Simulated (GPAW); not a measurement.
Crystal: Ni3Pt.

```
CELL_PARAMETERS angstrom
3.62457 0.00000 0.00000
0.00000 3.62457 0.00000
0.00000 0.00000 3.62457
ATOMIC_POSITIONS crystal
Pt 0.00000 0.00000 0.00000
Ni 0.50000 0.50000 0.00000
Ni 0.00000 0.50000 0.50000
Ni 0.50000 0.00000 0.50000
```

The cell comes from a database or a generator and needn't be the stable form of this composition.

Base run:

```yaml
Program: GPAW 26.7.0
Functional: PBEsol
Potentials_or_basis: PAW data sets generated in the run's folder for this functional
Cutoff: 600 eV
Basis: pw
k_mesh: 6 × 6 × 6
Occupations: fermi-dirac, width 0.05 eV
Spin: collinear spin, ferromagnetic start
Starting_moments: "[0.0, 1.0, 1.0, 1.0] μB"
```

Its results: pressure -2.5 GPa; net moment 2.52 μB per cell; site moments Pt +0.36; Ni +0.76 μB.

Question: The run is repeated on the same cell with these changes: hubbard terms from none to Ni d U = 1 eV. What comes out?

Answer: Pressure -2.6 GPa; net moment 2.82 μB per cell; site moments Pt +0.38; Ni +0.86 μB.

Caveats: the stock nickel data set gives pressures a few GPa off other programs; the U is typed as a test and isn't derived for this compound (some runs).

Wall times with 4 atoms in the input: PBEsol band structure, 2.3 min; PBEsol+U band structure, 2.4 min. They ran on one thread of AMD EPYC 9R45 (Zen 5). The times give a sense of scale, and aren't a controlled comparison. The hosts were shared, so the times are rough.
